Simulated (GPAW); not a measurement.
Cu3SbS4 in GPAW: the effect of Hubbard term

Crystal: Cu3SbS4.

```
Sb Cu S
1.0
    -2.69555    2.69555    5.38165
     2.69555   -2.69555    5.38165
     2.69555    2.69555   -5.38165
Sb Cu S
1 3 4
Direct
  0.00000 0.00000 0.00000
  0.50000 0.50000 0.00000
  0.75000 0.25000 0.50000
  0.25000 0.75000 0.50000
  0.87469 0.38315 0.00000
  0.12531 0.12531 0.50846
  0.38315 0.87469 0.00000
  0.61685 0.61685 0.49154
```

Alike in all runs:

| Quantity | Value |
| --- | --- |
| Program | GPAW 26.7.0 |
| Task | single point |
| Functional | PBE |
| Potentials or basis | GPAW PAW data sets (gpaw-data 1.2.1) |
| Cutoff | 600 eV |
| Basis | pw |
| k mesh | 5 × 5 × 5 |
| Occupations | fermi-dirac, width 0.05 eV |
| Spin | no spin polarisation |
| Maxiter | 150 |

```csv
Hubbard term,gap on the mesh (eV),pressure (GPa),largest force (eV/Å)
Cu d U = 4 eV,0.12,3.1,0.35
Cu d U = 5 eV,?,?,?
Cu d U = 6 eV,0.26,3.3,0.18
```

Problem. What does the run with Hubbard term Cu d U = 5 eV give?

Solution. gap on the mesh 0.19 eV; pressure 3.2 GPa; largest force 0.26 eV/Å.

Caveats: with these Cu and Au data sets, volumes or pressures lay over 1.5 % or 2 GPa off other programs in two to four cells of ten; spin-orbit coupling is left out, which moves the levels of the heavy elements; an odd mesh through Γ misses points on the zone boundary, where band edges often lie.

Timing: 3 timed runs behind this (PBE+U single point; inputs of 8 atoms) needed 2.2 to 3 min of wall time each, on one thread of AMD EPYC 7R43 (Zen 3). The hosts were shared with other jobs, which can slow a run.
